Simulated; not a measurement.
# Compressing SnP

Method: DFT PBE, scalar-relativistic, plane waves, PAW. Settings: 420 eV cutoff, 14×14×14 k-mesh, Gaussian smearing of 0.10 eV, no spin polarisation.

Reference structure (relaxed):

```
CELL_PARAMETERS angstrom
0.00000 2.79565 2.79565
2.79565 0.00000 2.79565
2.79565 2.79565 0.00000
ATOMIC_POSITIONS crystal
Sn 0.50000 0.50000 0.50000
P 0.00000 0.00000 0.00000
```

Cell and atoms are relaxed at each pressure within the symmetry of the start, at zero temperature, so transitions that lower the symmetry aren't seen. The k-mesh given is that at zero pressure and may differ at others. a, b and c are the lengths of the cell vectors above.

A cell with an odd number of electrons and no spin polarisation is a metal by construction and may be lower with spin.

```csv
P (GPa),V (Å³/atom),V/V0,a (Å),b (Å),c (Å)
-1,22.15,1.014,3.972,3.972,3.972
0,21.85,1.000,3.954,3.954,3.954
1,21.55,0.986,3.936,3.936,3.936
4,20.81,0.952,3.890,3.890,3.890
12,19.33,0.885,3.796,3.796,3.796
25,17.74,0.812,3.688,3.688,3.688
50,15.86,0.726,3.554,3.554,3.554
90,14.10,0.645,3.416,3.416,3.416
```

(1) What bulk modulus and pressure derivative fit these points?

## Answers

(1) A third-order Birch–Murnaghan fit gives B0 = 74 GPa and B0' = 4.6.

Timing: 8 of the runs behind this (inputs of 2 atoms) took 15 to 20 s of wall time each (median 17 s), on one thread (processor not recorded). Of these: PBE cell relaxation, 19 s. The program was a development build.
